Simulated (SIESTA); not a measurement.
## Ti2Pd under changes of volume

One of the cells (15.999 Å³/atom); the others are scaled copies at fixed shape and fractional positions:

```
CELL_PARAMETERS angstrom
-1.54500 1.54500 5.02700
1.54500 -1.54500 5.02700
1.54500 1.54500 -5.02700
ATOMIC_POSITIONS crystal
Pd 0.00000 0.00000 0.00000
Ti 0.66000 0.66000 0.00000
Ti 0.34000 0.34000 0.00000
```

* Program: SIESTA 5.4.2
* Functional: PBEsol
* Potentials or basis: PseudoDojo 0.4 standard (PBEsol files)
* Basis: DZP (energy shift 0.003 Ry; two zetas on semicore shells)
* Grid cutoff: 800 Ry
* Energy shift: 0.003 Ry
* k mesh: 12 × 12 × 12
* Occupations: fermi-dirac, width 0.05 eV
* Spin: no spin polarisation

```tsv
volume (Å³/atom)	energy over the lowest point (meV/atom)	pressure (GPa)	largest force (eV/Å)
15.039	?	?	?
15.359	3.30	3.5	0.778
15.679	0.00	-0.1	0.701
15.999	3.29	-3.2	0.638
16.319	12.39	-5.9	0.574
16.639	26.71	-8.4	0.514
16.959	45.94	-10.7	0.468
```

What does the run at 15.039 Å³/atom give?

Energy over the lowest point 13.97 meV/atom; pressure 7.3 GPa; largest force 0.873 eV/Å.

Worked out: A Birch-Murnaghan fit of order 3 (a polynomial in V^(-2/3)) to the other rows has its minimum at 15.67 Å³/atom with B0 = V·E''(V) = 159 GPa and B' = 4.0 at fixed shape and positions, which overstates the stiffness. It gives 13.73 meV/atom at 15.039 Å³/atom, against the run's 13.97, and -dE/dV = 7.2 GPa, against 7.3.

Energies are extrapolated to zero smearing.

Caveats: the basis of atomic orbitals isn't converged, which shifts pressures, moduli and gaps.

Timing: 7 timed runs behind this (PBEsol single point; inputs of 3 atoms) needed 3.2 to 4.2 min of wall time each (median 3.7 min), on one thread of Arm Neoverse V2. Launch command of the longest: `siesta Ti2Pd.fdf > Ti2Pd.out 2>&1`. The hosts were shared with other jobs.
